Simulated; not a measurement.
# Hf3N2: competing structures

Method: DFT r2SCAN, scalar-relativistic, plane waves, PAW. Settings: cutoff 500 eV, Γ-centred meshes no coarser than 0.19 Å⁻¹ for metals and 0.3 Å⁻¹ for insulators (2π included), Gaussian smearing.

These are static lattice energies at zero pressure. Larger cells and other orderings weren't all tried, so the list isn't exhaustive. For metals, differences of a few meV/atom aren't resolved. Spin–orbit coupling is left out. No run is spin-polarised.

```json
{"#": "1", "started from": "database cell", "space group": "R-3m (No. 166)", "atoms": "5", "V (Å³/atom)": "13.9", "ΔE (meV/atom)": "0", "gap on mesh (eV)": "0.00"}
{"#": "2", "started from": "database cell", "space group": "R3m (No. 160)", "atoms": "5", "V (Å³/atom)": "13.9", "ΔE (meV/atom)": "107", "gap on mesh (eV)": "0.00"}
```

The lowest structure: Space group R-3m (No. 166), trigonal, a = 3.209 Å, c = 23.315 Å. Hf on Wyckoff site c (2 atoms of the primitive cell) has 3 N at 2.30 Å; Hf on Wyckoff site a (1 atom of the primitive cell) has 6 N at 2.25 Å; around N lie 6 Hf at 2.25–2.30 Å. Its energy against the elements is -1.61 eV/atom. Energies over the elements count from the lowest elemental structures computed at the same level (N₂ as a molecule), with no empirical corrections.

```cif
data_structure
_symmetry_space_group_name_H-M 'R-3m:H'
_symmetry_Int_Tables_number 166
_cell_length_a 3.2088
_cell_length_b 3.2088
_cell_length_c 23.3146
_cell_angle_alpha 90.000
_cell_angle_beta 90.000
_cell_angle_gamma 120.000
_cell_volume 207.89
loop_
_atom_site_label
_atom_site_type_symbol
_atom_site_symmetry_multiplicity
_atom_site_Wyckoff_symbol
_atom_site_fract_x
_atom_site_fract_y
_atom_site_fract_z
_atom_site_occupancy
Hf1 Hf 6 c 0.00000 0.00000 0.77964 1
Hf2 Hf 3 a 0.00000 0.00000 0.00000 1
N1 N 6 c 0.66667 0.33333 0.94542 1
```

The second: Space group R3m (No. 160), trigonal, a = 3.185 Å, c = 23.741 Å. Around Hf on Wyckoff site a (1 atom of the primitive cell) lie 3 N at 2.25 Å; Hf on Wyckoff site a (1 atom of the primitive cell) is coordinated by 6 N at 2.27–2.31 Å; Hf on Wyckoff site a (1 atom of the primitive cell) is coordinated by 3 N at 2.23 Å; around N on Wyckoff site a (1 atom of the primitive cell) lie 6 Hf at 2.25–2.27 Å.

Time and hardware: 5 of the runs behind this (inputs of 2 to 5 atoms) took 40 s to 16 min of wall time each (median 43 s), on one thread of various AMD EPYC, Arm Neoverse and Intel Xeon processors (where recorded). Launch command of the longest: `dft run input.yaml --threads 1 --pin off --max-ram 3072MiB --backend cpu --events-out ev --progress --plain --runs-dir out`. Some hosts were shared with other jobs. The program was a development build.
